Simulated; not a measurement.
The system is HfS2.

```
Hf S
1.0
     3.63966    0.00000    0.00000
    -1.81983    3.15204    0.00000
     0.00000    0.00000    6.05556
Hf S
1 2
Direct
  0.00000 0.00000 0.00000
  0.33333 0.66667 0.23605
  0.66667 0.33333 0.76395
```

The cell is a database's computed one.

```yaml
Program: an electronic-structure code
Task: relaxation of cell and atoms
Functional: PBE0
Potentials_or_basis: built-in PAW
Cutoff: "420 eV (not typed: the program's choice for these potentials)"
k_mesh: 4 × 4 × 2
Occupations: fermi-dirac, width 0.05 eV
Spin: no spin polarisation
```

At the start: volume 23.16 Å³/atom.

**Question.** How do energy, volume and symmetry change on relaxing?

**Answer.** It ends after 12 steps and the volume is 26.02 Å³/atom (+12.4 %); space group P-3m1 (No. 164, to 0.05 Å).

The path:
| step | energy change (eV) | largest force (eV/Å) | volume (Å³) |
| --- | --- | --- | --- |
| 1 | 0.0000 | 0.0361 | 69.47 |
| 2 | -0.0037 | 0.1027 | 73.18 |
| 3 | -0.0109 | 0.0002 | 72.74 |
| 4 | -0.0132 | 0.0063 | 73.49 |
| 5 | -0.0143 | 0.0022 | 74.82 |
| 6 | -0.0145 | 0.0043 | 75.82 |
| 7 | -0.0145 | 0.0003 | 76.08 |
| 8 | -0.0173 | 0.0008 | 76.08 |
| 9 | -0.0174 | 0.0117 | 77.13 |
| 10 | -0.0173 | 0.0084 | 77.86 |
| 11 | -0.0172 | 0.0028 | 78.07 |
| 12 | -0.0178 | 0.0026 | 78.07 |

Final structure:
```
CELL_PARAMETERS angstrom
3.66139 0.00000 0.00000
-1.83069 3.17085 0.00000
0.00000 0.00000 6.72411
ATOMIC_POSITIONS crystal
Hf 0.00000 0.00000 0.00000
S 0.33333 0.66667 0.21213
S 0.66667 0.33333 0.78787
```

Caveat: the k mesh is coarse (spacing up to 0.52 Å⁻¹), so the values aren't converged, least of all with exact exchange; the plane-wave basis is chosen anew once the cell has moved, so the energies of steps on either side of that aren't comparable; this functional lacks dispersion, which binds the layers, so the pressure and a relaxed spacing across them are unreliable; the PAW data sets come from PBE, with cores solved anew for the run's functional, which leaves a small shift of forces and pressure.

Time and hardware: the PBE0 cell relaxation behind this (3 atoms in its input) took 3.3 min of wall time on 2 threads of Intel Xeon at 2.7 GHz, with a peak memory of 0.82 GiB. Launch command: `dft run input.yaml --threads 2 --pin off --max-ram 5632MiB --backend cpu --events-out ev --progress --plain --runs-dir out`. The host was shared, and the program was a development build.
